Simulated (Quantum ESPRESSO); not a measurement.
A run of Quantum ESPRESSO 7.5:

The input pw.in:

```
&CONTROL
  calculation = 'scf'
  prefix = 'pwscf'
  outdir = './tmp'
  pseudo_dir = './pseudo'
  tprnfor = .true.
  tstress = .true.
  disk_io = 'low'
/
&SYSTEM
  ibrav = 0
  nat = 2
  ntyp = 2
  ecutwfc = 84
  nbnd = 14
  occupations = 'smearing'
  smearing = 'fd'
  degauss = 0.00367493
/
&ELECTRONS
  conv_thr = 4d-10
  electron_maxstep = 120
  mixing_beta = 0.5
/
ATOMIC_SPECIES
Y     88.9058 Y.upf
N     14.0070 N.upf
CELL_PARAMETERS bohr
   0.0000000000    5.0039815499    5.0039815499
   5.0039815499    0.0000000000    5.0039815499
   5.0039815499    5.0039815499    0.0000000000
ATOMIC_POSITIONS bohr
Y      0.0000000000    0.0000000000    0.0000000000
N      2.5019907750    2.5019907750    2.5019907750
K_POINTS automatic
9 9 9 0 0 0
```

Contents of bands.in:

```
&CONTROL
  calculation = 'bands'
  prefix = 'pwscf'
  outdir = './tmp'
  pseudo_dir = './pseudo'
  disk_io = 'low'
  verbosity = 'high'
/
&SYSTEM
  ibrav = 0
  nat = 2
  ntyp = 2
  ecutwfc = 84
  nbnd = 14
  occupations = 'smearing'
  smearing = 'fd'
  degauss = 0.00367493
/
&ELECTRONS
  conv_thr = 1d-08
  electron_maxstep = 120
  mixing_beta = 0.5
  diago_full_acc = .true.
  startingwfc = 'random'
/
ATOMIC_SPECIES
Y     88.9058 Y.upf
N     14.0070 N.upf
CELL_PARAMETERS bohr
   0.0000000000    5.0039815499    5.0039815499
   5.0039815499    0.0000000000    5.0039815499
   5.0039815499    5.0039815499    0.0000000000
ATOMIC_POSITIONS bohr
Y      0.0000000000    0.0000000000    0.0000000000
N      2.5019907750    2.5019907750    2.5019907750
K_POINTS crystal
60
 0.0000000000  0.0000000000  0.0000000000 1
 0.0625000000  0.0000000000  0.0625000000 1
 0.1250000000  0.0000000000  0.1250000000 1
 0.1875000000  0.0000000000  0.1875000000 1
 0.2500000000  0.0000000000  0.2500000000 1
 0.3125000000  0.0000000000  0.3125000000 1
 0.3750000000  0.0000000000  0.3750000000 1
 0.4375000000  0.0000000000  0.4375000000 1
 0.5000000000  0.0000000000  0.5000000000 1
 0.5000000000  0.0625000000  0.5625000000 1
 0.5000000000  0.1250000000  0.6250000000 1
 0.5000000000  0.1875000000  0.6875000000 1
 0.5000000000  0.2500000000  0.7500000000 1
 0.4375000000  0.3125000000  0.7500000000 1
 0.3750000000  0.3750000000  0.7500000000 1
 0.3375000000  0.3375000000  0.6750000000 1
 0.3000000000  0.3000000000  0.6000000000 1
 0.2625000000  0.2625000000  0.5250000000 1
 0.2250000000  0.2250000000  0.4500000000 1
 0.1875000000  0.1875000000  0.3750000000 1
 0.1500000000  0.1500000000  0.3000000000 1
 0.1125000000  0.1125000000  0.2250000000 1
 0.0750000000  0.0750000000  0.1500000000 1
 0.0375000000  0.0375000000  0.0750000000 1
 0.0000000000  0.0000000000  0.0000000000 1
 0.0625000000  0.0625000000  0.0625000000 1
 0.1250000000  0.1250000000  0.1250000000 1
 0.1875000000  0.1875000000  0.1875000000 1
 0.2500000000  0.2500000000  0.2500000000 1
 0.3125000000  0.3125000000  0.3125000000 1
 0.3750000000  0.3750000000  0.3750000000 1
 0.4375000000  0.4375000000  0.4375000000 1
 0.5000000000  0.5000000000  0.5000000000 1
 0.5250000000  0.4500000000  0.5250000000 1
 0.5500000000  0.4000000000  0.5500000000 1
 0.5750000000  0.3500000000  0.5750000000 1
 0.6000000000  0.3000000000  0.6000000000 1
 0.6250000000  0.2500000000  0.6250000000 1
 0.5833333333  0.2500000000  0.6666666667 1
 0.5416666667  0.2500000000  0.7083333333 1
 0.5000000000  0.2500000000  0.7500000000 1
 0.5000000000  0.2857142857  0.7142857143 1
 0.5000000000  0.3214285714  0.6785714286 1
 0.5000000000  0.3571428571  0.6428571429 1
 0.5000000000  0.3928571429  0.6071428571 1
 0.5000000000  0.4285714286  0.5714285714 1
 0.5000000000  0.4642857143  0.5357142857 1
 0.5000000000  0.5000000000  0.5000000000 1
 0.4821428571  0.4821428571  0.5357142857 1
 0.4642857143  0.4642857143  0.5714285714 1
 0.4464285714  0.4464285714  0.6071428571 1
 0.4285714286  0.4285714286  0.6428571429 1
 0.4107142857  0.4107142857  0.6785714286 1
 0.3928571429  0.3928571429  0.7142857143 1
 0.3750000000  0.3750000000  0.7500000000 1
 0.6250000000  0.2500000000  0.6250000000 1
 0.5937500000  0.1875000000  0.5937500000 1
 0.5625000000  0.1250000000  0.5625000000 1
 0.5312500000  0.0625000000  0.5312500000 1
 0.5000000000  0.0000000000  0.5000000000 1
```

Potentials or basis: PseudoDojo 0.4.1 SR PBE standard.

The run is started by

```bash
$ OMP_NUM_THREADS=1 pw.x -in pw.in > pw.out
$ OMP_NUM_THREADS=1 pw.x -in bands.in > bands.out
```

Hardware: 1 thread of Arm Neoverse V1 (shared host).

Problem. How long does it take, and how much memory?

Solution. Wall time 78 s on 1 thread of Arm Neoverse V1, on a shared host, peak memory 0.09 GiB. Counts: scf iterations 10, k pools 1, bands 14, k points 35, g dense 26229.
